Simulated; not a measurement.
# Ni3Sn: how settings move the results, part 2 of 2

This session on Ni3Sn sets out to see how the occupation rule and width moves the results.

DFT PBE, scalar-relativistic, plane waves, PAW.

**10. Occupation rule and width: Methfessel–Paxton 0.2 eV**

Contents of input.yaml:

```yaml
crystal:
  lattice:
    - [0.0, 2.99, 2.99]
    - [2.99, 0.0, 2.99]
    - [2.99, 2.99, 0.0]
  atoms:
    - { symbol: Ni, position: [0.5, 0.5, 0.5] }
    - { symbol: Ni, position: [0.25, 0.25, 0.25] }
    - { symbol: Ni, position: [0.75, 0.75, 0.75] }
    - { symbol: Sn, position: [0.0, 0.0, 0.0] }
basis:
  ecutwfc: 420
kpoints:
  mp_grid: { grid: [12, 12, 12] }
hamiltonian:
  xc: pbe
scf:
  occupations: { method: methfessel_paxton, width: 0.2 }
output:
  forces: true
  stress: true
  eigenvalues: true
```

Command:

```sh
> dft run input.yaml --threads 1 --pin off --max-ram 2560MiB --backend cpu --events-out ev --progress --plain --runs-dir out
```

Output, shortened:

```text
[...]
SCF converged after 7 iterations
Stability not checked: this state was not tested for a lower state beside it, because cold or Methfessel-Paxton smearing, or corrected tetrahedra, fill the levels in a way that the test cannot read (fill_not_monotonic; see scf.lower_state_search)
Free energy (F): -23543.851045 eV
[...]
E sigma→0 (E₀):  -23543.852878 eV
Entropy (-TS):   0.007332 eV (1.833 meV/atom)
Fermi energy:    16.781343 eV
[...]
--- Forces (eV/Å), atoms counted from 1 ---
  atom   1  Ni     0.00000000    -0.00000000    -0.00000000
  atom   2  Ni     0.00000000    -0.00000000    -0.00000000
  atom   3  Ni    -0.00000000     0.00000000    -0.00000000
  atom   4  Sn    -0.00000000     0.00000000     0.00000000
[...]
--- Stress (GPa, compression-positive) ---
       -3.306619       0.000000      -0.000000
        0.000000      -3.306619       0.000000
       -0.000000      -0.000000      -3.306619
  P = ⅓ Tr σ = -3.3066 GPa (-33.066 kbar)
--- Band table (eV; the first three rows and the last of 72) ---
[...]
```

Run time: 6.2 s. Hardware: 1 thread of Intel Xeon Platinum 8375C at 2.90GHz (Ice Lake), shared host; peak memory 0.48 GiB.

Result: -5885.9632 eV/atom at zero smearing, pressure -3.31 GPa and no gap on the mesh.

**11. Occupation rule and width set to cold 0.02 eV**

Changes to input.yaml since step 10:

```diff
@@ -17,3 +17,3 @@
 scf:
-  occupations: { method: methfessel_paxton, width: 0.2 }
+  occupations: { method: cold, width: 0.02 }
 output:
```

Command:

```sh
> dft run input.yaml --threads 1 --pin off --max-ram 2560MiB --backend cpu --events-out ev --progress --plain --runs-dir out
```

Output, shortened:

```text
Warning: RAYON_NUM_THREADS=1 ignored (pool sized by the plan → 1); use --threads N
[...]
[... 4 set-up lines as earlier in the session ...]
[...]
Crystal: 4 atoms, lattice volume = 53.462 Å³
Basis set: ecut = 420 eV, 1037 PW (Γ), exchange–correlation on 60×60×60 points (8 copies of the dense FFT grid, shifted against one another)
Bands: 41, of which v1, the nominal top of the filled ones, is band 34 counted from 1 (33 counted from 0)
[... 2 set-up lines as earlier in the session ...]
k-points: 72 of 1728
[...]
SCF iter   1: F=—  HF=-23543.854860 eV  |F-HF|=—  |Δ(HF+E_count)|=         —  Δρ=3.86e-3  dr2=5.20e-3  ethr=1.77e-3  ⟨swp⟩=6.1  Hψ=10643  notcnv=0  defer=1
[...]
SCF converged after 7 iterations
Stability not checked: this state was not tested for a lower state beside it, because cold or Methfessel-Paxton smearing, or corrected tetrahedra, fill the levels in a way that the test cannot read (fill_not_monotonic; see scf.lower_state_search)
Free energy (F): -23543.853621 eV
[...]
E sigma→0 (E₀):  -23543.853657 eV
Entropy (-TS):   0.000111 eV (0.028 meV/atom)
Fermi energy:    16.776056 eV
[...]
--- Forces (eV/Å), atoms counted from 1 ---
  atom   1  Ni     0.00000000    -0.00000000    -0.00000000
  atom   2  Ni    -0.00000000     0.00000000    -0.00000000
  atom   3  Ni     0.00000000     0.00000000    -0.00000000
  atom   4  Sn    -0.00000000     0.00000000     0.00000000
[...]
--- Stress (GPa, compression-positive) ---
       -3.277022       0.000000       0.000000
        0.000000      -3.277022      -0.000000
        0.000000      -0.000000      -3.277022
  P = ⅓ Tr σ = -3.2770 GPa (-32.770 kbar)
--- Band table (eV; the first three rows and the last of 72) ---
[...]
```

Run time: 6.7 s. Hardware: 1 thread of Intel Xeon Platinum 8375C at 2.90GHz (Ice Lake), shared host; peak memory 0.45 GiB.

This run gives -5885.9634 eV/atom at zero smearing, pressure -3.28 GPa and no gap on the mesh.

**12. Occupation rule and width: cold 0.05 eV**

Changes to input.yaml since step 11:

```diff
@@ -17,3 +17,3 @@
 scf:
-  occupations: { method: cold, width: 0.02 }
+  occupations: { method: cold, width: 0.05 }
 output:
```

Command:

```sh
> dft run input.yaml --threads 1 --pin off --max-ram 2560MiB --backend cpu --events-out ev --progress --plain --runs-dir out
```

Output, shortened:

```text
Warning: RAYON_NUM_THREADS=1 ignored (pool sized by the plan → 1); use --threads N
[...]
[... 4 set-up lines as earlier in the session ...]
[...]
Crystal: 4 atoms, lattice volume = 53.462 Å³
Basis set: ecut = 420 eV, 1037 PW (Γ), exchange–correlation on 60×60×60 points (8 copies of the dense FFT grid, shifted against one another)
Bands: 41, of which v1, the nominal top of the filled ones, is band 34 counted from 1 (33 counted from 0)
[... 2 set-up lines as earlier in the session ...]
k-points: 72 of 1728
[...]
SCF iter   1: F=—  HF=-23543.854658 eV  |F-HF|=—  |Δ(HF+E_count)|=         —  Δρ=4.01e-3  dr2=6.09e-3  ethr=1.77e-3  ⟨swp⟩=6.1  Hψ=10815  notcnv=0  defer=4
[...]
SCF converged after 7 iterations
Stability not checked: this state was not tested for a lower state beside it, because cold or Methfessel-Paxton smearing, or corrected tetrahedra, fill the levels in a way that the test cannot read (fill_not_monotonic; see scf.lower_state_search)
Free energy (F): -23543.853542 eV
[...]
E sigma→0 (E₀):  -23543.853525 eV
Entropy (-TS):   -0.000051 eV (-0.013 meV/atom)
Fermi energy:    16.784866 eV
[...]
--- Forces (eV/Å), atoms counted from 1 ---
  atom   1  Ni     0.00000000    -0.00000000    -0.00000000
  atom   2  Ni     0.00000000     0.00000000    -0.00000000
  atom   3  Ni    -0.00000000    -0.00000000     0.00000000
  atom   4  Sn    -0.00000000     0.00000000     0.00000000
[...]
--- Stress (GPa, compression-positive) ---
       -3.279832       0.000000      -0.000000
        0.000000      -3.279832       0.000000
       -0.000000      -0.000000      -3.279832
  P = ⅓ Tr σ = -3.2798 GPa (-32.798 kbar)
--- Band table (eV; the first three rows and the last of 72) ---
[...]
```

Wall time 5.8 s (1 thread of Intel Xeon Platinum 8375C at 2.90GHz (Ice Lake), shared host); peak memory 0.48 GiB.

Read-out: -5885.9634 eV/atom at zero smearing, pressure -3.28 GPa and no gap on the mesh.

**13. Occupation rule and width set to cold 0.3 eV**

Changes to input.yaml since step 12:

```diff
@@ -17,3 +17,3 @@
 scf:
-  occupations: { method: cold, width: 0.05 }
+  occupations: { method: cold, width: 0.3 }
 output:
```

Command:

```sh
> dft run input.yaml --threads 1 --pin off --max-ram 2560MiB --backend cpu --events-out ev --progress --plain --runs-dir out
```

Output, shortened:

```text
[...]
SCF converged after 8 iterations
Stability not checked: this state was not tested for a lower state beside it, because cold or Methfessel-Paxton smearing, or corrected tetrahedra, fill the levels in a way that the test cannot read (fill_not_monotonic; see scf.lower_state_search)
Free energy (F): -23543.791326 eV
[...]
E sigma→0 (E₀):  -23543.880628 eV
Entropy (-TS):   0.267904 eV (66.976 meV/atom)
Fermi energy:    16.700225 eV
[...]
--- Forces (eV/Å), atoms counted from 1 ---
  atom   1  Ni     0.00000000     0.00000000     0.00000000
  atom   2  Ni     0.00000000     0.00000000    -0.00000000
  atom   3  Ni    -0.00000000    -0.00000000     0.00000000
  atom   4  Sn    -0.00000000     0.00000000     0.00000000
[...]
--- Stress (GPa, compression-positive) ---
       -4.262367      -0.000000       0.000000
       -0.000000      -4.262367       0.000000
       -0.000000      -0.000000      -4.262367
  P = ⅓ Tr σ = -4.2624 GPa (-42.624 kbar)
--- Band table (eV; the first three rows and the last of 72) ---
[...]
```

Run time: 6.7 s. Hardware: 1 thread of Intel Xeon Platinum 8375C at 2.90GHz (Ice Lake), shared host; peak memory 0.48 GiB.

Result: -5885.9702 eV/atom at zero smearing, pressure -4.26 GPa and no gap on the mesh.

**14. Occupation rule and width set to tetrahedron**

Changes to input.yaml since step 13:

```diff
@@ -17,3 +17,3 @@
 scf:
-  occupations: { method: cold, width: 0.3 }
+  occupations: { method: tetrahedron }
 output:
```

Command:

```sh
> dft run input.yaml --threads 1 --pin off --max-ram 2560MiB --backend cpu --events-out ev --progress --plain --runs-dir out
```

Output, shortened:

```text
Warning: output.forces, output.stress, relax.cell or npt_langevin: where a Kohn–Sham band that disperses or a degenerate level is filled in part under the method tetrahedron, the forces or the stress that this run publishes need not agree with its energy (scf.occupations.method in the [...]
Warning: RAYON_NUM_THREADS=1 ignored (pool sized by the plan → 1); use --threads N
[...]
[... 4 set-up lines as earlier in the session ...]
[...]
Crystal: 4 atoms, lattice volume = 53.462 Å³
Basis set: ecut = 420 eV, 1037 PW (Γ), exchange–correlation on 60×60×60 points (8 copies of the dense FFT grid, shifted against one another)
Bands: 41, of which v1, the nominal top of the filled ones, is band 34 counted from 1 (33 counted from 0)
[... 2 set-up lines as earlier in the session ...]
k-points: 72 of 1728
[...]
SCF iter   9: F=-23543.851512 eV  HF=-23543.851512 eV  |F-HF|=4.14e-9  |Δ(HF+E_count)|=   1.23e-7  Δρ=3.48e-6  dr2=4.10e-9  ethr=1.47e-10  ⟨swp⟩=6.1  Hψ=11704  notcnv=0
[...]
SCF converged after 9 iterations
Stability not checked: this state was not tested for a lower state beside it, because cold or Methfessel-Paxton smearing, or corrected tetrahedra, fill the levels in a way that the test cannot read (fill_not_monotonic; see scf.lower_state_search)
Free energy (F): -23543.851512 eV
[...]
E sigma→0 (E₀):  -23543.851512 eV
Entropy (-TS):   -0.000039 eV (-0.010 meV/atom)
Fermi energy:    16.800438 eV
[...]
--- Forces (eV/Å), atoms counted from 1 ---
  atom   1  Ni     0.00000000    -0.00000000     0.00000000
  atom   2  Ni     0.00000000     0.00000000     0.00000000
  atom   3  Ni     0.00000000     0.00000000    -0.00000000
  atom   4  Sn    -0.00000000     0.00000000     0.00000000
[...]
--- Stress (GPa, compression-positive) ---
       -3.281515       0.000000       0.000000
        0.000000      -3.281515       0.000000
        0.000000      -0.000000      -3.281515
  P = ⅓ Tr σ = -3.2815 GPa (-32.815 kbar)
--- Band table (eV; the first three rows and the last of 72) ---
[...]
```

Wall time 6.8 s (1 thread of Intel Xeon Platinum 8375C at 2.90GHz (Ice Lake), shared host); peak memory 0.47 GiB.

Read-out: -5885.9629 eV/atom at zero smearing, pressure -3.28 GPa and no gap on the mesh. The log warns that forces and stress under tetrahedra may miss the energy's slope.

**15. The sweep of the occupation rule and width side by side**

Energies are per atom, extrapolated to zero smearing, and count from the base run (12×12×12 mesh through Γ, Gaussian smearing of 0.1 eV). Pressure is positive in compression.

```tsv
rule, width (eV)	ΔE (meV/atom)	ΔF, free energy (meV/atom)	pressure (GPa)	SCF cycles	CPU time
Gaussian 0.1	0.00	0.00	-3.26	7	8.7 s
Gaussian 0.01	-0.10	1.50	-3.27	7	6.3 s
Gaussian 0.02	-0.12	1.46	-3.28	6	6 s
Gaussian 0.05	-0.08	1.18	-3.28	7	6.8 s
Gaussian 0.2	0.48	-5.25	-3.16	7	7.9 s
Gaussian 0.5	6.42	-50.3	-2.21	7	7.4 s
Methfessel–Paxton 0.02	-0.11	1.52	-3.28	7	6.6 s
Methfessel–Paxton 0.05	-0.10	1.55	-3.28	5	5.6 s
Methfessel–Paxton 0.2	0.09	2.18	-3.31	7	6.2 s
cold 0.02	-0.10	1.53	-3.28	7	6.7 s
cold 0.05	-0.07	1.55	-3.28	7	5.8 s
cold 0.3	-6.84	17.1	-4.26	8	6.7 s
tetrahedron	0.44	2.06	-3.28	9	6.8 s
```

CPU times come from a shared host, so they are rough.

**16. Summary of results**

What follows sums up all 2 parts.

```
                                       quantity                       value
largest energy shift, occupation rule and width  -6.84 meV/atom at cold 0.3
```

In words: Smearing shifts the free energy by as much as 50.3 meV/atom (Gaussian 0.5); extrapolating to zero width leaves 6.84 at most. For the widths that shift F most, the extrapolation takes out most of the shift. In a metal, forces and stress under tetrahedra need not match the slope of their energy. Spin polarisation is off in the runs that give these values; a magnetic solution could lie lower.
